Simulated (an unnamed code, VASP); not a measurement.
**Two plane-wave programs on ScAl**

INCAR

```
PREC     = Accurate       # precision mode
ENCUT    = 520            # plane-wave cutoff, eV
EDIFF    = 1E-7           # SCF threshold, eV
ISMEAR   = -1             # smearing method
SIGMA    = 0.05           # smearing width, eV
LREAL    = False          # projectors in reciprocal space
LASPH    = True           # aspherical terms in the spheres
NELM     = 100            # most SCF steps
ALGO     = Normal         # electronic algorithm
ISIF     = 2              # what is computed and relaxed
LWAVE    = False          # write WAVECAR
LCHARG   = False          # write CHGCAR
GGA      = PE             # functional
NBANDS   = 14             # bands
```

Contents of KPOINTS:

```
regular mesh
0
Gamma
  8 8 8
```

The input POSCAR:

```
ScAl
1.0
    3.3477284967      0.0000000000      0.0000000000
    0.0000000000      3.3477284967      0.0000000000
    0.0000000000      0.0000000000      3.3477284967
Sc Al
1 1
Direct
    0.5000000000      0.5000000000      0.5000000000
    0.0000000000      0.0000000000      0.0000000000
```

The input input.yaml:

```yaml
crystal:
  lattice:
    - [3.3477284967, 0.0, 0.0]
    - [0.0, 3.3477284967, 0.0]
    - [0.0, 0.0, 3.3477284967]
  atoms:
    - { symbol: Sc, position: [0.5, 0.5, 0.5] }
    - { symbol: Al, position: [0.0, 0.0, 0.0] }
hamiltonian:
  xc: pbe
  pseudopotentials: { kind: paw }
kpoints:
  mp_grid: { grid: [8, 8, 8] }
scf:
  occupations: { method: fermi_dirac, width: 0.05 }
output:
  forces: true
  stress: true
  eigenvalues: true
  write_density: true
  write_potential: true
  elf: true
  volumetric_format: npy
```

Change from the starting cell: volume scaled by 0.98.

Alike in both runs: task single point; functional PBE; k mesh 8 × 8 × 8; occupations fermi-dirac, width 0.05 eV; no spin polarisation.

```csv
,VASP,unnamed code
version,VASP 6.6.1,unnamed code
potentials or method,"VASP PAW PBE potentials, release 64 (Sc_sv, Al)",unnamed-code PAW
plane-wave cutoff (eV),520,420
valence electrons in the cell,14,14
```

```csv
,VASP,unnamed code,unnamed code less VASP
gap on the k mesh at the Fermi level (eV),none,none,-
pressure (GPa),2.3,2.3,-0.09
```

A gap of «none» marks a metal or a gap that the smearing closes. With one functional, cell and mesh, what is left measures potentials, basis and numerics.

How long it took:

|  | VASP | unnamed code |
| --- | --- | --- |
| wall time | not given | 1.7 s |
| run on | 1 core | 2 threads |
| processor | Intel Xeon Platinum 8488C (Sapphire Rapids) | Intel Xeon Platinum 8375C (Ice Lake) |
| launch command | `mpirun -np 1 vasp_std > vasp.out` | `dft run input.yaml --threads 2 --pin off --max-ram 5120MiB --backend cpu --events-out ev --progress --plain --runs-dir out` |

Each time is that of a single run on a shared host, so it is rough. A time includes anything else that the run computed. The unnamed code was a development build.
